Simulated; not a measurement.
# Na₂SO₄: Quadrupolar parameters

The cell is a COD entry whose atoms were relaxed with PBE, the cell held.

Space group Cmcm (No. 63); a = 5.5900, b = 8.9300, c = 6.9800 Å.

| site | Wyckoff | site symmetry | x | y | z |
| --- | --- | --- | --- | --- | --- |
| Na1 | 4c | m2m | 0.5000 | 0.6885 | 0.2500 |
| Na3 | 4b | 2/m.. | 0.5000 | 0.0000 | 0.0000 |
| S | 4c | m2m | 0.5000 | 0.3505 | 0.2500 |
| O7 | 8g | ..m | 0.7820 | 0.9493 | 0.2500 |
| O11 | 8f | m.. | 0.5000 | 0.2544 | 0.0764 |

One atom of each set is listed; the run and its k-mesh use a cell of 14 atoms with edges of 5.27, 5.27, 6.98 Å.

All values are calculated (DFT, PBE, plane waves and PAW, scalar-relativistic, 420 eV cutoff, Γ-centred 5×5×4 k-points, Fermi–Dirac smearing 0.02 eV), not measured.

V_zz is the principal component of the electric field gradient with the largest magnitude, η = (V_xx − V_yy)/V_zz and C_Q = eQV_zz/h. ν_Q = 3|C_Q|/[2I(2I − 1)].

Na-23: I = 3/2, Q = 104.0 mb; ³³S: I = 3/2, Q = -69.40 mb; ¹⁷O: I = 5/2, Q = -25.58 mb. Q values from Pyykkö, Mol. Phys. 116, 1328 (2018).

```tsv
site	atoms	first shell	C_Q (MHz)	η	ν_Q (MHz)
Na1	2	4 O at 2.33–2.46 Å; also 6 O at 2.81–3.10 Å	-3.08	0.65	1.54
Na3	2	6 O at 2.33–2.39 Å	-0.739	0.02	0.370
S	2	4 O at 1.48–1.50 Å	0.832	0.31	0.416
O7	4	1 S at 1.50 Å; also 4 Na at 2.39–2.81 Å	-8.36	0.08	1.25
O11	4	1 S at 1.48 Å; also 4 Na at 2.33–3.10 Å	-8.32	0.03	1.25
```

At O7 and O11 V_zz points along its bond to S (within 1°) in each case.

A run of the calculation behind this (14 atoms in its input) took 67 s (wall time) on one thread of Arm Neoverse V1. Launch command: `dft run input.yaml --threads 1 --pin off --max-ram 2560MiB --backend cpu --events-out ev --progress --plain --runs-dir out`. The host was shared, so the time is rough. The program was a development build.
